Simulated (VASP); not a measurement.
# InGaN2 (P3m1) in VASP: single point with PBE

Aim: the single point of InGaN2 with PBE.

Program: VASP 6.6.1. These are calculated values, not measurements. Logs are shortened: lines on timing, memory, paths and dates and some standing lists are left out, and cuts for length are marked.

## 1. Starting point

The structure is trigonal, space group P3m1 (No. 156). Conventional cell: a = 3.399 Å, b = 3.399 Å, c = 5.552 Å, α = 90.00°, β = 90.00°, γ = 120.00°. In (site symmetry 3m) has 4 N at 2.13 to 2.20 Å as nearest neighbours. Around Ga (site symmetry 3m) lie 4 N at 1.94 to 2.05 Å. N (site symmetry 3m) has 1 Ga at 1.94 Å and 3 In at 2.13 Å as nearest neighbours. Around N (site symmetry 3m) lie 3 Ga at 2.05 Å and 1 In at 2.20 Å.

The cell comes from a database or a generator and needn't be the stable form of this composition.

## 2. Single point, PBE

INCAR

```
PREC     = Accurate       # precision mode
ENCUT    = 520            # plane-wave cutoff, eV
EDIFF    = 1E-6           # SCF threshold, eV
ISMEAR   = -1             # smearing method
SIGMA    = 0.02           # smearing width, eV
LREAL    = False          # projectors in reciprocal space
LASPH    = True           # aspherical terms in the spheres
NELM     = 100            # most SCF steps
ALGO     = Normal         # electronic algorithm
ISIF     = 2              # what is computed and relaxed
LWAVE    = False          # write WAVECAR
LCHARG   = False          # write CHGCAR
GGA      = PE             # functional
NBANDS   = 26             # bands
```

KPOINTS

```
regular mesh
0
Gamma
  6 6 4
```

POSCAR

```
InGaN2
1.0
    3.3992882100      0.0000000000      0.0000000000
   -1.6996441000      2.9438699400      0.0000000000
    0.0000000000      0.0000000000      5.5516130000
In Ga N
1 1 2
Direct
    0.0000000000      0.0000000000      0.9984019996
    0.6666666689      0.3333333299      0.4953560001
    0.6666666689      0.3333333299      0.1456170000
    0.0000000000      0.0000000000      0.6022240005
```

Potentials or basis: VASP PAW PBE potentials, release 64 (In_d, Ga_d, N).

Started as:

```
cat potpaw_PBE.64/In_d/POTCAR potpaw_PBE.64/Ga_d/POTCAR potpaw_PBE.64/N/POTCAR > POTCAR
mpirun -np 1 vasp_std > vasp.out
```

OUTCAR:

```text
PREC = Accurate
   ENCUT = 520
   EDIFF = 1E-6
   ISMEAR = -1
   LREAL = False
   LASPH = True
   NELM = 100
   ISIF = 2
   GGA = PE

 ion  position               nearest neighbor table
   1  0.000  0.000  0.998-   3 2.13   3 2.13   3 2.13   4 2.20   2 3.39   2 3.39   2 3.39   2 3.41
                             2 3.41   2 3.41
   2  0.667  0.333  0.495-   3 1.94   4 2.05   4 2.05   4 2.05   1 3.39   1 3.39   1 3.39   1 3.41
                             1 3.41   1 3.41
   3  0.667  0.333  0.146-   2 1.94   1 2.13   1 2.13   1 2.13
   4  0.000  0.000  0.602-   2 2.05   2 2.05   2 2.05   1 2.20

  LATTYP: Found a hexagonal cell.
 ALAT       =     3.3992882100
 C/A-ratio  =     1.6331692569

  Lattice vectors:

 A1 = (   3.3992882100,   0.0000000000,   0.0000000000)
 A2 = (  -1.6996441000,   2.9438699400,   0.0000000000)
 A3 = (   0.0000000000,   0.0000000000,   5.5516130000)

Analysis of symmetry for initial positions (statically):
=====================================================================
 Subroutine PRICEL returns:
 Original cell was already a primitive cell.

 Routine SETGRP: Setting up the symmetry group for a
 hexagonal supercell.

 Subroutine GETGRP returns: Found  6 space group operations
 (whereof  6 operations were pure point group operations)
 out of a pool of 24 trial point group operations.

The static configuration has the point symmetry C_3v.

Analysis of symmetry for dynamics (positions and initial velocities):
=====================================================================
 Subroutine PRICEL returns:
 Original cell was already a primitive cell.

 Routine SETGRP: Setting up the symmetry group for a
 hexagonal supercell.

 Subroutine GETGRP returns: Found  6 space group operations
 (whereof  6 operations were pure point group operations)
 out of a pool of 24 trial point group operations.

The dynamic configuration has the point symmetry C_3v.

 Subroutine INISYM returns: Found  6 space group operations
 (whereof  6 operations are pure point group operations),
 and found     1 'primitive' translations

----------------------------------------------------------------------------------------

                                     Primitive cell

  volume of cell :      55.5553

  direct lattice vectors                    reciprocal lattice vectors
     3.399288210  0.000000000  0.000000000     0.294179233  0.169844459  0.000000000
    -1.699644100  2.943869940  0.000000000     0.000000000  0.339688920  0.000000000
     0.000000000  0.000000000  5.551613000     0.000000000  0.000000000  0.180127830

  length of vectors
     3.399288210  3.399288203  5.551613000     0.339688919  0.339688920  0.180127830

  position of ions in fractional coordinates (direct lattice)
     0.000000000  0.000000000  0.998402000
     0.666666669  0.333333330  0.495356000
     0.666666669  0.333333330  0.145617000
     0.000000000  0.000000000  0.602224001

  ion indices of the primitive-cell ions
   primitive index   ion index
                 1           1
                 2           2
                 3           3
                 4           4

----------------------------------------------------------------------------------------

 KPOINTS: regular mesh

Automatic generation of k-mesh.
 Grid dimensions read from file:
 generate k-points for:    6    6    4

 Generating k-lattice:

  Cartesian coordinates                     Fractional coordinates (reciprocal lattice)
     0.049029872  0.028307410  0.000000000     0.166666667 -0.000000000  0.000000000
     0.000000000  0.056614820  0.000000000     0.000000000  0.166666667  0.000000000
     0.000000000  0.000000000  0.045031957     0.000000000  0.000000000  0.250000000

  Length of vectors
     0.056614820  0.056614820  0.045031957

  Shift w.r.t. Gamma in fractional coordinates (k-lattice)
     0.000000000  0.000000000  0.000000000

 Subroutine IBZKPT returns following result:
 ===========================================

 Found     24 irreducible k-points:

 Following reciprocal coordinates:
            Coordinates               Weight
  0.000000  0.000000  0.000000      1.000000
  0.166667 -0.000000  0.000000      6.000000
  0.333333  0.000000  0.000000      6.000000
  0.500000 -0.000000  0.000000      3.000000
  0.166667  0.166667  0.000000      6.000000
  0.333333  0.166667  0.000000     12.000000
[... 16 lines left out ...]
  0.333333  0.166667  0.500000     12.000000
  0.333333  0.333333  0.500000      2.000000
   k-points           NKPTS =     24   k-points in BZ     NKDIM =     24   number of bands    NBANDS=     26
   number of dos      NEDOS =    301   number of ions     NIONS =      4
   total plane-waves  NPLWV =  32928
   dimension x,y,z NGX =    28 NGY =   28 NGZ =   42
   dimension x,y,z NGXF=    56 NGYF=   56 NGZF=   84
   ions per type =               1   1   2
   NGX,Y,Z   is equivalent  to a cutoff of  13.69, 13.69, 12.58 a.u.
   NGXF,Y,Z  is equivalent  to a cutoff of  27.39, 27.39, 25.15 a.u.
 SYSTEM =  unknown system
   PREC   = accura    normal or accurate (medium, high low for compatibility)
   ISTART =      0    job   : 0-new  1-cont  2-samecut
   ICHARG =      2    charge: 1-file 2-atom 10-const
   ISPIN  =      1    spin polarized calculation?
   LNONCOLLINEAR =      F non collinear calculations
   LSORBIT =      F    spin-orbit coupling
   LASPH  =      T    aspherical Exc in radial PAW
   ENCUT  =  520.0 eV  38.22 Ry    6.18 a.u.   6.32  6.32 10.32*2*pi/ulx,y,z
   NELM   =    100;   NELMIN=  2; NELMDL= -5     # of ELM steps
   EDIFF  = 0.1E-05   stopping-criterion for ELM
   LREAL  =      F    real-space projection
   EDIFFG = 0.1E-04   stopping-criterion for IOM
   NSW    =      0    number of steps for IOM
   IBRION =     -1    ionic relax: 0-MD 1-quasi-New 2-CG
   NFREE  =      0    steps in history (QN), initial steepest desc. (CG)
   ISIF   =      2    stress and relaxation
   ISYM   =      2    0-nonsym 1-usesym 2-fastsym
   POTIM  = 0.5000    time-step for ionic-motion
   TEBEG  =    0.0;   TEEND  =   0.0 temperature during run
   PSTRESS=    0.0 pullay stress
   NELECT =      36.0000    total number of electrons
   NUPDOWN=      -1.0000    fix difference up-down
   EMIN   =  10.00;   EMAX   =-10.00  energy-range for DOS
   EFERMI =   0.00;   METHOD = LEGACY
   ISMEAR =    -1;   SIGMA  =   0.02  broadening in eV -4-tet -1-fermi 0-gaus
   EFERMI_NEDOS =   21; number of points for ismear=-14 and -15
   IALGO  =     38    algorithm
   IMIX   =      4    mixing-type and parameters
     AMIX     =   0.40;   BMIX     =  1.00
     AMIX_MAG =   1.60;   BMIX_MAG =  1.00
  volume/ion in A,a.u.               =      13.89        93.73
  Fermi-wavevector in a.u.,A,eV,Ry     =   1.416665  2.677108 27.306060  2.006939
  Thomas-Fermi vector in A             =   2.537976
   LORBIT       =      0    0 simple, 1 ext, 2 COOP (PROOUT), +10 PAW based schemes
   GGA     = PE    functional components
   LHFCALC =     F    Hartree Fock is set to
   AEXX    =    0.0000 exact exchange contribution
   IVDW    =     0    specifies the selected vdW correction
   LEPSILON=     F    determine dielectric tensor
   LRPA    =     F    only Hartree local field effects (RPA)
 non-spin polarized calculation
  energy-cutoff  :      520.00
  volume of cell :       55.56
 maximum number of plane-waves:      1520
 NGX is ok and might be reduce to    28
   NGX = 13   NGY = 13   NGZ = 21

 number of electron      36.0000013 magnetization

 Free energy of the ion-electron system (eV)
  ---------------------------------------------------
  ext. energy  EPLUGINS =         0.00000000
  ---------------------------------------------------
  free energy    TOTEN  =       -22.55932428 eV

  energy without entropy =      -22.55930276  energy(sigma->0) =      -22.55931352

 E-fermi :   5.8978     XC(G=0): -10.9713

 val. band max:        5.7813598653   @ k =   0.0000   0.0000   0.0000
 cond. band min:       6.0000609965   @ k =   0.0000   0.0000   0.0000
 fundamental gap:      0.2187011312
 Fermi energy:         5.8977505068

 k-point     1 :       0.0000    0.0000    0.0000
  band No.  band energies     occupation
      1      -9.3138      2.00000
      2      -9.0699      2.00000
      3      -7.8787      2.00000
      4      -7.8787      2.00000
      5      -7.8144      2.00000
      6      -7.7373      2.00000
[... 18 lines left out ...]
     25      16.8170      0.00000
     26      16.8170      0.00000

 k-point     2 :       0.1667   -0.0000    0.0000
  band No.  band energies     occupation
      1      -9.2458      2.00000
      2      -9.0335      2.00000
      3      -7.8519      2.00000
      4      -7.8279      2.00000
      5      -7.7634      2.00000
      6      -7.7355      2.00000
[... 18 lines left out ...]
     25      16.3155      0.00000
     26      16.8605      0.00000

 k-point     3 :       0.3333    0.0000    0.0000
  band No.  band energies     occupation
      1      -9.2502      2.00000
      2      -8.9395      2.00000
      3      -7.8142      2.00000
      4      -7.8086      2.00000
      5      -7.7679      2.00000
      6      -7.7193      2.00000
[... 18 lines left out ...]
     25      16.1912      0.00000
     26      17.3634      0.00000

 k-point     4 :       0.5000   -0.0000    0.0000
  band No.  band energies     occupation
      1      -9.2835      2.00000
      2      -8.9083      2.00000
      3      -7.8135      2.00000
      4      -7.8076      2.00000
      5      -7.7673      2.00000
      6      -7.6991      2.00000
[... 18 lines left out ...]
     25      16.7922      0.00000
     26      17.8971      0.00000
[... 496 lines left out ...]
      1      -9.2085      2.00000
      2      -8.8838      2.00000
      3      -7.8301      2.00000
      4      -7.8150      2.00000
      5      -7.7599      2.00000
      6      -7.7210      2.00000
[... 18 lines left out ...]
     25      15.9002      0.00000
     26      16.7614      0.00000

 k-point    23 :       0.3333    0.1667    0.5000
  band No.  band energies     occupation
      1      -9.2483      2.00000
      2      -8.8487      2.00000
      3      -7.8144      2.00000
      4      -7.7966      2.00000
      5      -7.7734      2.00000
      6      -7.7120      2.00000
[... 18 lines left out ...]
     25      16.5034      0.00000
     26      17.2998      0.00000

 k-point    24 :       0.3333    0.3333    0.5000
  band No.  band energies     occupation
      1      -9.2499      2.00000
      2      -8.8366      2.00000
      3      -7.8043      2.00000
      4      -7.7745      2.00000
      5      -7.7738      2.00000
      6      -7.7286      2.00000
[... 18 lines left out ...]
     25      17.4645      0.00000
     26      17.7722      0.00000

------------------------ aborting loop because EDIFF is reached ----------------------------------------

  FORCE on cell =-STRESS in cart. coord.  units (eV):
  Direction    XX          YY          ZZ          XY          YZ          ZX
  --------------------------------------------------------------------------------------
  -------------------------------------------------------------------------------------
  Total        0.0025536      0.0025536      0.1263197      0.0000000      0.0000000      0.0000000
  in kB        0.0736448      0.0736448      3.6429729      0.0000000      0.0000000      0.0000000
  external PRESSURE =       1.2634208 kB  Pullay stress =       0.0000000 kB

 VOLUME and BASIS-vectors are now :
 -----------------------------------------------------------------------------
  energy-cutoff  :      520.00
  volume of cell :       55.56
      direct lattice vectors                 reciprocal lattice vectors
     3.399288210  0.000000000  0.000000000     0.294179233  0.169844459  0.000000000
    -1.699644100  2.943869940  0.000000000     0.000000000  0.339688920  0.000000000
     0.000000000  0.000000000  5.551613000     0.000000000  0.000000000  0.180127830

 POSITION                                       TOTAL-FORCE (eV/Angst)
 -----------------------------------------------------------------------------------
      0.00000      0.00000      5.54274        -0.000000      0.000000     -0.033490
      1.69964      0.98129      2.75002        -0.000000      0.000000      0.035658
      1.69964      0.98129      0.80841         0.000000     -0.000000     -0.042384
      0.00000      0.00000      3.34331        -0.000000      0.000000      0.040216
 -----------------------------------------------------------------------------------
    total drift:                               -0.000012      0.000009      0.000560

  FREE ENERGIE OF THE ION-ELECTRON SYSTEM (eV)
  ---------------------------------------------------
  free  energy   TOTEN  =       -22.5593242801 eV

  energy  without entropy=      -22.5593027600  energy(sigma->0) =      -22.55931352
```

Wall time 33 s (1 thread of Intel Xeon Platinum 8488C (Sapphire Rapids), shared host); peak memory 0.19 GiB.

Results:

```
Free energy            : -22.5593 eV
Pressure               : 0.1 GPa
Largest force          : 0.042 eV/Å
Band gap on the k mesh : 0.22 eV, direct
```

Forces on the atoms (eV/Å):
```
In   0.000  0.000 -0.033
Ga   0.000  0.000  0.036
N    0.000  0.000 -0.042
N    0.000  0.000  0.040
```

Caveat: spin-orbit coupling is left out, which moves the levels of the heavy elements.
